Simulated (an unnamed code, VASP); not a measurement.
## Two plane-wave programs on ZrO2

The input INCAR:

```
SYSTEM = ZrO2
PREC     = Accurate       ! precision mode
ENCUT    = 520            ! plane-wave cutoff, eV
EDIFF    = 1E-6           ! SCF threshold, eV
ISMEAR   = 0              ! smearing method
SIGMA    = 0.011          ! smearing width, eV
LREAL    = .False.        ! projectors in reciprocal space
LASPH    = .True.         ! aspherical terms in the spheres
NELM     = 60             ! most SCF steps
ALGO     = Normal         ! electronic algorithm
ISIF     = 2              ! what is computed and relaxed
LWAVE    = .False.        ! write WAVECAR
LCHARG   = .False.        ! write CHGCAR
GGA      = PE             ! functional
```

KPOINTS

```
regular mesh
0
Gamma
  5 5 5
  0 0 0
```

The input POSCAR:

```
ZrO2
1.0
    5.1487000000      0.0000000000      0.0000000000
    0.0000000000      5.2023000000      0.0000000000
   -0.8477618041      0.0000000000      5.2551587544
Zr O
4 8
Direct
    0.2762000000      0.4603000000      0.7090000000
    0.7238000000      0.9603000000      0.7910000000
    0.7238000000      0.5397000000      0.2910000000
    0.2762000000      0.0397000000      0.2090000000
    0.0694000000      0.1685000000      0.8463000000
    0.9306000000      0.6685000000      0.6537000000
    0.9306000000      0.8315000000      0.1537000000
    0.0694000000      0.3315000000      0.3463000000
    0.4490000000      0.7441000000      0.9792000000
    0.5510000000      0.2441000000      0.5208000000
    0.5510000000      0.2559000000      0.0208000000
    0.4490000000      0.7559000000      0.4792000000
```

The input input.yaml:

```yaml
crystal:
  lattice:
    - [5.1487, 0.0, 0.0]
    - [0.0, 5.2023, 0.0]
    - [-0.8477618041, 0.0, 5.2551587544]
  atoms:
    - { symbol: Zr, position: [0.2762, 0.4603, 0.709] }
    - { symbol: Zr, position: [0.7238, 0.9603, 0.791] }
    - { symbol: Zr, position: [0.7238, 0.5397, 0.291] }
    - { symbol: Zr, position: [0.2762, 0.0397, 0.209] }
    - { symbol: O, position: [0.0694, 0.1685, 0.8463] }
    - { symbol: O, position: [0.9306, 0.6685, 0.6537] }
    - { symbol: O, position: [0.9306, 0.8315, 0.1537] }
    - { symbol: O, position: [0.0694, 0.3315, 0.3463] }
    - { symbol: O, position: [0.449, 0.7441, 0.9792] }
    - { symbol: O, position: [0.551, 0.2441, 0.5208] }
    - { symbol: O, position: [0.551, 0.2559, 0.0208] }
    - { symbol: O, position: [0.449, 0.7559, 0.4792] }
hamiltonian:
  xc: pbe
  pseudopotentials: { kind: paw }
kpoints:
  mp_grid: { grid: [5, 5, 5] }
scf:
  occupations: { method: gaussian, width: 0.011 }
output:
  forces: true
  stress: true
  eigenvalues: true
```

Alike in both runs: task single point; functional PBE; k mesh 5 × 5 × 5; occupations gaussian, width 0.011 eV; no spin polarisation.

|  | VASP | unnamed code |
| --- | --- | --- |
| version | VASP 6.6.1 | unnamed code |
| potentials or method | VASP PAW PBE potentials, release 64 (Zr_sv, O) | unnamed-code PAW |
| plane-wave cutoff (eV) | 520 | 420 |
| valence electrons in the cell | 96 | 96 |

```csv
,VASP,unnamed code,unnamed code less VASP
gap on the k mesh at the Fermi level (eV),3.69,3.69,+0.006
least direct gap on the mesh (eV),3.74,3.75,+0.005
pressure (GPa),5.3,4.9,-0.35
largest component of the traceless stress (GPa),0.36,0.36,+0.006
rms of the force components (eV/Å),0.069,0.069,-0.0003
```

Atom by atom the forces differ by 0.008 eV/Å (rms over components). The functional is the same, so the differences come from potentials, cutoffs and numerics.

Caveats: an odd mesh through Γ misses points on the zone boundary, where band edges often lie (VASP); odd divisions of the mesh miss points on the zone boundary, where band edges often lie, so the gap on the mesh can be too wide (unnamed code); the pressure holds a Pulay correction of +0.7 GPa for the finite cutoff (unnamed code). Expect the measured gap to be larger: semilocal functionals such as PBE lack the derivative discontinuity.

Cost of the runs:

|  | VASP | unnamed code |
| --- | --- | --- |
| wall time | not given | 7 s |
| run on | 1 core | 4 threads |
| processor | AMD EPYC 9R45 (Zen 5) | Intel Xeon at 2.7 GHz |
| launch command | `mpirun -np 1 vasp_std > vasp.out` | `dft run input.yaml --threads 4 --pin off --max-ram 11264MiB --backend cpu --events-out ev --progress --plain --runs-dir out` |

Each run was timed once on a host shared with other jobs, which can slow it. A time includes anything else that the run computed. The unnamed code was a development build.
